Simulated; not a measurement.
Computed with an electronic-structure code, not measured. Plane-wave DFT: an element X is put into a periodic supercell of the crystal below and the atoms relax. X is one of the candidates, and is told by the neutral defect's formation energy over the elements (uncorrected), its moments where the run had spin, and its relaxed neighbours, eight at most.

```
cell
1.0
    -2.4909    2.4909    3.6677
     2.4909   -2.4909    3.6677
     2.4909    2.4909   -3.6677
Si O
2 4
Direct
  0.0000 0.0000 0.0000
  0.7500 0.2500 0.5000
  0.3750 0.2214 0.3464
  0.9714 0.6250 0.8464
  0.7786 0.1250 0.1536
  0.8750 0.0286 0.6536
```

- host atoms in supercell: 24
- functional: PBEsol
- wave cutoff: 420 eV
- k mesh: 2, 2, 2
- k shift: 0.5, 0.5, 0.5 mesh steps
- gaussian smearing: 0.02 eV
- start displacement: 0 angstrom
- electrons started on: no chosen atoms
- candidate elements: N, Al, P, Fe, Ba, Pb
- found formation energy: 7.524 eV
- found largest move from host sites: 0.578 angstrom

```json
{"supercell vector": "A", "supercell times a (host cell vectors)": "1", "supercell times b (host cell vectors)": "1", "supercell times c (host cell vectors)": "2"}
{"supercell vector": "B", "supercell times a (host cell vectors)": "-1", "supercell times b (host cell vectors)": "1", "supercell times c (host cell vectors)": "0"}
{"supercell vector": "C", "supercell times a (host cell vectors)": "-1", "supercell times b (host cell vectors)": "-1", "supercell times c (host cell vectors)": "0"}
```

```json
{"change element": "X", "change kind": "on Si", "change place a (host cell vectors)": "0", "change place b (host cell vectors)": "0", "change place c (host cell vectors)": "1"}
```

```
found neighbour element  found neighbour distance (angstrom)
                      O                                 2.04
                      O                                 2.04
                      O                                 2.04
                      O                                 2.04
```

Question: Which element is X?

Answer: Pb.

Caveats: the atoms kept the symmetry of the start, so a distorted state could lie lower; the supercell is small.

Run times: 4 timed runs behind this (inputs of 6 to 24 atoms) took 0.78 to 11 s of wall time each, on 8 threads of Arm Neoverse V2. For example: PBEsol single point (24 atoms), 0.78 s; PBEsol cell relaxation (6 atoms), 8.3 s; PBEsol relaxation (24 atoms), 11 s. Launch command: `dft run input.yaml --threads 8 --pin off --max-ram 16384MiB --backend cpu --events-out ev --progress --plain --runs-dir out`. This isn't a like-for-like benchmark. The machines were shared with other jobs. The program was a development build.
